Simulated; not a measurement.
## HfCl₄ (P2/c)

All numbers below come from DFT PBE+D3(BJ), scalar-relativistic, plane waves, PAW.

Plane waves to 420 eV, a k mesh through Γ of 4×4×4 on the computed 10-atom cell and Gaussian smearing (0.02 eV); no spin polarisation.

The structure is relaxed at this level of theory with its symmetry kept. Whether it is the stable form of this composition wasn't checked.

```xyz
10
Lattice="6.3441 0.0000 0.0254 0.0000 7.4265 0.0000 -2.0056 0.0000 5.8647" Properties=species:S:1:pos:R:3 pbc="T T T"
Hf    2.6707    2.5005    1.4789
Hf    1.6678    4.9260    4.4112
Cl    1.7229    4.5145    0.0307
Cl    3.6184    4.5145    2.9270
Cl    2.6156    2.9120    5.8594
Cl    0.7201    2.9120    2.9630
Cl    1.5180    1.0207    0.1231
Cl    3.8234    1.0207    2.8346
Cl    2.8205    6.4058    5.7670
Cl    0.5152    6.4058    3.0554
```

(1) Kohn–Sham band gap?

(2) Löwdin character of the top 1 eV of the valence band?

(3) Löwdin character of the lowest 1 eV of the conduction band?

(4) Bader charges (e)?

Spin-orbit coupling is left out, which matters for the bands of heavy elements.

Results:

(1) 3.97 eV.

(2) Cl 3p 96 %.

(3) Hf 5d 74 %, Cl 3p 20 %, unprojected 5 %.

(4) Hf (2 in the cell) 2.35, Cl (4 in the cell) -0.63, Cl (4 in the cell) -0.55.

Cost: 1 run of about 4.1 core-minutes, on Arm Neoverse V2 (shared hosts).